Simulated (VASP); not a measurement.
A calculation with VASP 6.6.1 of MnPd (native input, structure from a POSCAR):

INCAR

```
  PREC = Accurate
  ENCUT = 500
  EDIFF = 1E-6
  ISMEAR = 0
  SIGMA = 0.02
  LREAL = F
  LASPH = T
  NELM = 120
  ALGO = Normal
  ISIF = 2
  LWAVE = F
  LCHARG = F
  ISPIN = 2
  MAGMOM = 0 4
  LORBIT = 11
  LMAXMIX = 4
  GGA = PS
  NBANDS = 20
```

Contents of KPOINTS:

```
Automatic mesh
0
Gamma
  9 9 8
```

File POSCAR:

```
MnPd
2.877
    1.000000000000      0.000000000000      0.000000000000
    0.000000000000      1.000000000000      0.000000000000
    0.000000000000      0.000000000000      1.246089676747
Pd Mn
1 1
Direct
    0.5000000000      0.5000000000      0.5000000000
    0.0000000000      0.0000000000      0.0000000000
```

Potentials or basis: VASP PAW PBE potentials, release 64 (Pd, Mn).

Run with:

```console
$ cat potpaw_PBE.64/Pd/POTCAR potpaw_PBE.64/Mn/POTCAR > POTCAR
$ mpirun -np 1 vasp_std > vasp.out
```

Problem. Write the same calculation in another form: ASE script, Cartesian positions.

Solution. As run:

The input run.py:

```python
from ase.calculators.vasp import Vasp
from ase.dft.bandgap import bandgap
from ase.io import read

atoms = read('MnPd.xyz')
atoms.set_initial_magnetic_moments([0.0, 4.0])
calc = Vasp(
    directory='calc',
    xc='pbesol',
    pp='PBE',
    setups='minimal',
    prec='Accurate',
    encut=500,
    ediff=1e-07,
    ismear=0,
    sigma=0.02,
    lreal=False,
    lasph=True,
    nelm=100,
    algo='Normal',
    isif=2,
    lwave=False,
    lcharg=False,
    ispin=2,
    lorbit=11,
    lmaxmix=4,
    kpts=[9, 9, 8],
    gamma=True,
    nbands=20,
)
atoms.calc = calc

print('energy (eV):', atoms.get_potential_energy())
print('free energy (eV):', atoms.get_potential_energy(force_consistent=True))
print('forces (eV/A):')
print(atoms.get_forces())
print('stress (eV/A^3, Voigt):', atoms.get_stress())
print('Fermi level (eV):', calc.get_fermi_level())
print('moment (muB):', atoms.get_magnetic_moment())
print('site moments (muB):', atoms.get_magnetic_moments())
gap, top, bottom = bandgap(calc)
print('band gap (eV):', gap, 'from (spin, k, band)', top, 'to', bottom)
```

The input MnPd.xyz:

```xyz
2
Lattice="2.8770000000 0.0000000000 0.0000000000 0.0000000000 2.8770000000 0.0000000000 0.0000000000 0.0000000000 3.5850000000" Properties=species:S:1:pos:R:3 pbc="T T T"
Pd     1.4385000000      1.4385000000      1.7925000000
Mn     0.0000000000      0.0000000000      0.0000000000
```

Potentials or basis: VASP PAW PBE potentials, release 64 (Pd, Mn).

Run with:

```bash
$ python run.py
```

Both were run:

|  | native input, structure from a POSCAR | ASE script, Cartesian positions |
| --- | --- | --- |
| Pressure | -4.4 GPa | -4.4 GPa |
| Band gap on the k mesh | none (metal or under the smearing width) | none (metal or under the smearing width) |
| Net moment | 4.37 μB per cell | 4.37 μB per cell |
| Site moments | Pd +0.31; Mn +3.87 μB | Pd +0.31; Mn +3.87 μB |
| Valence electrons inside the program's atomic spheres | Pd 9.52; Mn 5.51 | Pd 9.52; Mn 5.51 |

Keys that steer only the numerical path or the files written may differ.

Caveat: the PAW data sets were made with another functional, which shifts forces and pressure a little.

Of two timed runs behind this (PBEsol single point; inputs of 2 atoms), the shorter took 1.8 min of wall time and the longer 2.1 min, on one MPI rank of AMD EPYC 7R43 (Zen 3). The hosts were shared, so the times are rough.
